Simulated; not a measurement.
# Spin-resolved density of states of GdTlSe2 (R-3m)

The source of the geometry is a structure from the Materials Project; atoms and cell stay fixed.

Settings: PBE, 7×7×7 k mesh, Fermi–Dirac smearing of 0.05 eV. LAPW is all-electron LAPW. Site moments are integrated in spheres about the atoms. DFT+U (Dudarev's form): U = 3.0 eV on Gd f.

The run was typed so:

```yaml
crystal:
  lattice:
    - [2.1077795428, 1.2169270864, 7.7252867601]
    - [-2.1077795428, 1.2169270864, 7.7252867601]
    - [0.0, -2.4338541729, 7.7252867601]
  atoms:
    - { symbol: Gd, position: [0.5, 0.5, 0.5], spin: -7.0 }
    - { symbol: Tl, position: [0.0, 0.0, 0.0] }
    - { symbol: Se, position: [0.76467572, 0.76467572, 0.76467572] }
    - { symbol: Se, position: [0.23532428, 0.23532428, 0.23532428] }
magnetization:
  spin_polarized: true
kpoints:
  mp_grid: { grid: [7, 7, 7] }
scf:
  occupations: { method: fermi_dirac, width: 0.05 }
hamiltonian:
  xc: pbe
  pseudopotentials: { kind: all_electron, lapw: { basis_error: 0.001 } }
  hubbard: { sites: [{ species: Gd, l: f, u_eff: 3 }] }
output:
  forces: true
  stress: true
  eigenvalues: true
  hubbard: { sites: [{ species: Gd, l: f }] }
  populations: true
  dos: { projected: true, de: 0.1, e_range: [-10, 8] }
```

Command: `dft run input.yaml --threads 2 --pin off --max-ram 6144MiB --backend cpu --events-out ev --progress --plain --runs-dir out`

Problem. Give the density of states by spin, smoothed by a Gaussian of 0.15 eV.

Solution. 
```
E − E_F (eV)  majority (states/eV/cell)  minority (states/eV/cell)
       -7.00                      16.84                       0.06
       -6.75                       3.26                       0.39
       -6.50                       0.94                       0.91
       -6.25                       1.52                       1.45
       -6.00                       1.11                       1.05
       -5.75                       0.14                       0.13
       -5.50                       0.00                       0.00
       -5.25                       0.00                       0.00
       -5.00                       0.00                       0.00
       -4.75                       0.06                       0.02
       -4.50                       0.38                       0.21
       -4.25                       1.32                       0.91
       -4.00                       1.78                       1.82
       -3.75                       1.68                       1.70
       -3.50                       1.77                       1.84
       -3.25                       2.23                       1.91
       -3.00                       3.16                       2.88
       -2.75                       2.53                       3.09
       -2.50                       2.23                       2.61
       -2.25                       2.27                       2.61
       -2.00                       1.86                       1.99
       -1.75                       1.42                       1.44
       -1.50                       0.82                       0.65
       -1.25                       0.29                       0.22
       -1.00                       0.13                       0.08
       -0.75                       0.05                       0.02
       -0.50                       0.01                       0.00
       -0.25                       0.00                       0.00
        0.00                       0.00                       0.00
        0.25                       0.00                       0.00
        0.50                       0.08                       0.02
        0.75                       0.53                       1.02
        1.00                       1.46                       9.76
        1.25                       2.48                      14.93
        1.50                       2.02                       4.32
        1.75                       1.27                       2.67
        2.00                       1.18                       1.95
        2.25                       2.40                       1.21
        2.50                       2.52                       1.57
        2.75                       2.55                       2.85
        3.00                       3.18                       2.40
        3.25                       2.53                       1.60
        3.50                       1.38                       2.60
        3.75                       0.39                       3.36
        4.00                       0.14                       1.58
        4.25                       0.42                       0.20
        4.50                       1.32                       0.16
```
Site moments (μB): Gd1 -7.03, Tl2 0.01, Se3 0.03, Se4 0.03. Cell moment -7.00 μB.

Löwdin populations of d and f shells (filled inner shells left out):

```json
{"shell": "Gd1 5d", "up": "0.87", "down": "1.00"}
{"shell": "Gd1 4f", "up": "0.07", "down": "7.00"}
```

Further occupied bands lie below the window, the nearest with its top at -7.0 eV.

Spin–orbit coupling is left out although heavy atoms are present. With open f shells a run can end in a state that isn't the lowest. The magnetic state is the one that this cell and start allow. It needn't be the compound's measured order, which may need a larger cell or be absent.

Run time: the run behind this (4 atoms in its input) needed 99 s of wall time on 2 threads of Arm Neoverse V1, with a peak memory of 1.2 GiB. The host was shared with other jobs. The program was a development build.
